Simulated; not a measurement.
Input, command and steps of a relaxation.

```yaml
crystal:
  lattice:
    - [0.0, 3.1045330542, -3.1045330542]
    - [-6.2090661084, 0.0, 0.0]
    - [3.1045330542, 3.1045330542, 6.2090661084]
  atoms:
    - { symbol: Ge, position: [0.3333333333, 0.8333333333, 0.6666666667] }
    - { symbol: Ge, position: [1.0, 0.5, 1.0] }
    - { symbol: Sn, position: [0.6666666667, 0.1666666667, 0.3333333333] }
    - { symbol: Sn, position: [0.5, 0.75, 0.0] }
    - { symbol: Sn, position: [0.1666666667, 0.4166666667, 0.3333333333] }
    - { symbol: Ge, position: [0.8333333333, 0.0833333333, 0.6666666667] }
basis:
  ecutwfc: 420
kpoints:
  mp_grid: { grid: [8, 8, 8] }
hamiltonian:
  xc: pbe
scf:
  occupations: { method: gaussian, width: 0.1 }
output:
  forces: true
  stress: true
  eigenvalues: true
relax:
  adjacent_minimum: "off"
  f_tol: 0.015
  max_steps: 60
  cell: { stress_tol: 0.15 }
```

```bash
dft run input.yaml --threads 1 --pin off --max-ram 2560MiB --backend cpu --events-out ev --progress --plain --runs-dir out
```

Computed with DFT PBE, scalar-relativistic, plane waves, PAW.

Of 6 frames 5 are shown, positions in Å and forces in eV/Å; the SCF threshold varies from step to step. Steps run on the plane waves of an earlier cell, with a Pulay correction in the pressure. The basis is chosen afresh for the last frame, the zero of the energies, and at times for earlier ones too; energy and pressure step there, also at an unchanged geometry.

```xyz
6
Lattice="0.0000 3.1045 -3.1045 -6.2091 0.0000 0.0000 3.1045 3.1045 6.2091" Properties=species:S:1:pos:R:3:forces:R:3 pbc="T T T" step=1 free_energy_over_end_meV_per_atom=69.86 pressure_GPa=1.20
Ge   -3.1045    3.1045    3.1045   -0.9020    0.0045    0.0045
Ge    0.0000    6.2091    3.1045    0.4787   -0.4875   -0.4875
Sn    0.0000    3.1045    0.0000    0.5867    0.6852    0.6852
Sn   -4.6568    1.5523   -1.5523    0.7211   -0.7065   -0.7065
Sn   -1.5523    1.5523    1.5523   -1.3131    0.0136    0.0136
Ge    1.5523    4.6568    1.5523    0.4286    0.4907    0.4907
6
Lattice="0.0000 3.1322 -3.1322 -6.2481 0.0081 0.0081 3.1119 3.1108 6.2430" Properties=species:S:1:pos:R:3:forces:R:3 pbc="T T T" step=2 free_energy_over_end_meV_per_atom=6.58 pressure_GPa=-0.75
Ge   -3.2812    3.1371    3.1371    0.0994    0.1090    0.1090
Ge    0.0550    6.1606    3.0284    0.1493   -0.1028   -0.1028
Sn    0.0888    3.2163    0.0841   -0.2028   -0.2309   -0.2309
Sn   -4.5836    1.4646   -1.6676   -0.3537    0.1195    0.1195
Sn   -1.7613    1.5765    1.5765    0.4175    0.0032    0.0032
Ge    1.6358    4.7621    1.6299   -0.1097    0.1020    0.1020
6
Lattice="0.0000 3.0353 -3.0353 -6.2704 -0.0592 -0.0592 3.2240 3.2175 6.2527" Properties=species:S:1:pos:R:3:forces:R:3 pbc="T T T" step=3 free_energy_over_end_meV_per_atom=5.59 pressure_GPa=0.26
Ge   -3.1832    3.1434    3.1434   -0.1136   -0.1316   -0.1316
Ge    0.1646    6.1466    3.1113   -0.0202   -0.0012   -0.0012
Sn    0.1320    3.1568    0.1215   -0.0014    0.1168    0.1168
Sn   -4.6756    1.3857   -1.6496    0.2277   -0.0480   -0.0480
Sn   -1.6838    1.5490    1.5490   -0.1701    0.0352    0.0352
Ge    1.6744    4.7316    1.6963    0.0776    0.0288    0.0288
6
Lattice="0.0000 3.0968 -3.0968 -6.2466 -0.0064 -0.0064 3.1328 3.1194 6.2161" Properties=species:S:1:pos:R:3:forces:R:3 pbc="T T T" step=4 free_energy_over_end_meV_per_atom=0.08 pressure_GPa=-0.11
Ge   -3.2519    3.1289    3.1289    0.0187   -0.0022   -0.0022
Ge    0.0857    6.1282    3.0315    0.0020   -0.0031   -0.0031
Sn    0.0839    3.1713    0.0746    0.0133    0.0108    0.0108
Sn   -4.6171    1.4528   -1.6439   -0.0146    0.0058    0.0058
Sn   -1.7122    1.5661    1.5661    0.0085   -0.0061   -0.0061
Ge    1.6321    4.7319    1.6352   -0.0279   -0.0050   -0.0050
6
Lattice="0.0000 3.0939 -3.0939 -6.2397 -0.0094 -0.0094 3.1339 3.1223 6.2161" Properties=species:S:1:pos:R:3:forces:R:3 pbc="T T T" step=6 free_energy_over_end_meV_per_atom=0.00 pressure_GPa=-0.02
Ge   -3.2429    3.1264    3.1264    0.0006   -0.0026   -0.0026
Ge    0.0887    6.1270    3.0331   -0.0006   -0.0010   -0.0010
Sn    0.0874    3.1722    0.0784    0.0004    0.0027    0.0027
Sn   -4.6156    1.4500   -1.6438    0.0003    0.0012    0.0012
Sn   -1.7069    1.5631    1.5631   -0.0002   -0.0034   -0.0034
Ge    1.6317    4.7308    1.6369   -0.0006    0.0032    0.0032
```

Time: 6.6 min on 1 thread of Intel(R) Xeon(R) 6975P-C (Granite Rapids), with other jobs on the host, peak memory 1.2 GiB.